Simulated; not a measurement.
Density of states of W$_{2}$C (Pnnm, a = 4.715 Å, b = 5.285 Å, c = 3.033 Å, α = 90.00°, β = 90.00°, γ = 90.00°), in states per eV and primitive cell, averaged over bins of 0.4 eV. Theory: DFT PBE, scalar-relativistic, plane waves, PAW.

Cutoff 420 eV; k points 8×8×12 on the computed 6-atom cell (Γ-centred); Gaussian smearing, width 0.10 eV; no spin polarisation.

The cell is relaxed at this level. The states (both spins) are summed by tetrahedra on a 12×12×18 mesh at the self-consistent density. Energies are bin centres; the table starts no lower than −8 eV and ends at 6 eV, or lower where the solved bands end.

It is a metal at this level.

```
E − E_F (eV) total W 5d C 2p W 6s C 2s
       -7.85   3.58  1.39  1.46  0.58  0.05
       -7.45   3.69  1.41  1.54  0.56  0.07
       -7.05   1.88  0.74  0.80  0.25  0.04
       -6.65   2.06  0.89  0.87  0.19  0.05
       -6.25   3.36  1.45  1.55  0.21  0.06
       -5.85   4.75  2.16  2.29  0.15  0.03
       -5.45   4.48  1.99  2.15  0.16  0.04
       -5.05   4.02  2.03  1.70  0.13  0.03
       -4.65   2.69  1.70  0.73  0.16  0.03
       -4.25   3.15  2.43  0.42  0.23  0.02
       -3.85   5.58  4.57  0.49  0.33  0.04
       -3.45   3.65  3.06  0.25  0.19  0.04
       -3.05   4.11  3.44  0.25  0.28  0.02
       -2.65   4.23  3.53  0.26  0.27  0.02
       -2.25   4.41  3.67  0.27  0.27  0.02
       -1.85   2.55  2.04  0.17  0.16  0.02
       -1.45   2.53  2.12  0.14  0.12  0.01
       -1.05   2.35  2.13  0.11  0.05  0.01
       -0.65   2.57  2.33  0.13  0.04  0.01
       -0.25   2.59  2.32  0.16  0.04  0.01
        0.15   3.40  2.98  0.26  0.06  0.01
        0.55   3.39  2.97  0.27  0.07  0.01
        0.95   3.54  3.10  0.28  0.07  0.01
        1.35   4.44  3.92  0.32  0.08  0.02
        1.75   4.82  4.23  0.37  0.10  0.02
        2.15   5.20  4.62  0.31  0.12  0.03
        2.55   4.62  4.04  0.30  0.13  0.03
        2.95   4.68  4.06  0.31  0.16  0.04
        3.35   3.02  2.45  0.25  0.15  0.04
        3.75   2.28  1.52  0.33  0.19  0.07
        4.15   2.82  1.69  0.47  0.24  0.22
        4.55   3.71  2.07  0.77  0.33  0.27
        4.95   3.62  1.94  0.89  0.33  0.21
        5.35   3.59  1.92  0.86  0.29  0.24
        5.75   3.71  1.87  0.83  0.34  0.36
```

The columns after the total are the main Löwdin projections on the occupied valence shells of the potentials; 2 others are left out. The rest of the total lies in those, in shells that are empty in the free atom, which aren't projected, and between the atoms.

Spin-orbit coupling is left out, which matters for the bands of heavy elements.

Whether W2C exists in this form wasn't checked.

Cost: 3 timed runs behind this took 2.5 s to 6.2 min of wall time each, on one thread of Intel Xeon at 2.5 GHz (Skylake/Cascade Lake), where recorded. For example: PBE single point, 6.2 min. Launch command of the longest: `dft run input.yaml --threads 1 --pin off --max-ram 2560MiB --backend cpu --events-out ev --progress --plain --runs-dir out`. Some hosts were shared with other jobs. The program was a development build.
